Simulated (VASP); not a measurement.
MoSe2: single point with PBE

The system is MoSe2, a slab with vacuum.

```
CELL_PARAMETERS angstrom
3.32036 0.00000 0.00000
-1.66018 2.87552 0.00000
0.00000 0.00000 17.59125
ATOMIC_POSITIONS crystal
Mo 0.00222 0.00448 0.00066
Se 0.32907 0.66190 0.90729
Se 0.32874 0.65748 0.09211
```

The cell isn't the ideal one: atoms moved at random, drawn with an rms of 0.05 Å.

```yaml
Program: VASP 6.6.1
Task: single point
Functional: PBE
Potentials_or_basis: VASP PAW PBE potentials, release 64 (Mo_sv, Se)
Cutoff: 520 eV
k_mesh: 9 × 9 × 2
Occupations: fermi-dirac, width 0.05 eV
Spin: no spin polarisation
Further_INCAR_settings: ALGO = Normal; EDIFF = 1e-07; NBANDS = 20
```

| Quantity | Value |
| --- | --- |
| Largest force | 1.103 eV/Å |
| Band gap on the k mesh | 1.39 eV, direct |

Forces in eV/Å, atoms in the order of the input:
```
Mo  -0.055 -0.626 -0.494
Se   0.052  0.244 -0.541
Se   0.003  0.382  1.035
```

Levels at points of the mesh, in eV from the valence-band top:
| k point | band 9 | band 10 | band 11 | band 12 | band 13 | band 14 | band 15 | band 16 | band 17 | band 18 |
| --- | --- | --- | --- | --- | --- | --- | --- | --- | --- | --- |
| (0.00, 0.00, 0.00) | -2.28 | -1.66 | -1.38 | -1.14 | -0.07 | 2.75 | 3.03 | 3.19 | 3.30 | 4.73 |
| (0.00, 0.00, 0.50) | -2.28 | -1.66 | -1.38 | -1.14 | -0.07 | 2.75 | 3.03 | 3.19 | 3.30 | 4.81 |

Run time: 13 min on 1 thread of Intel(R) Xeon(R) Platinum 8375C CPU @ 2.90GHz (Ice Lake), with other jobs on the host, peak memory 0.49 GiB.
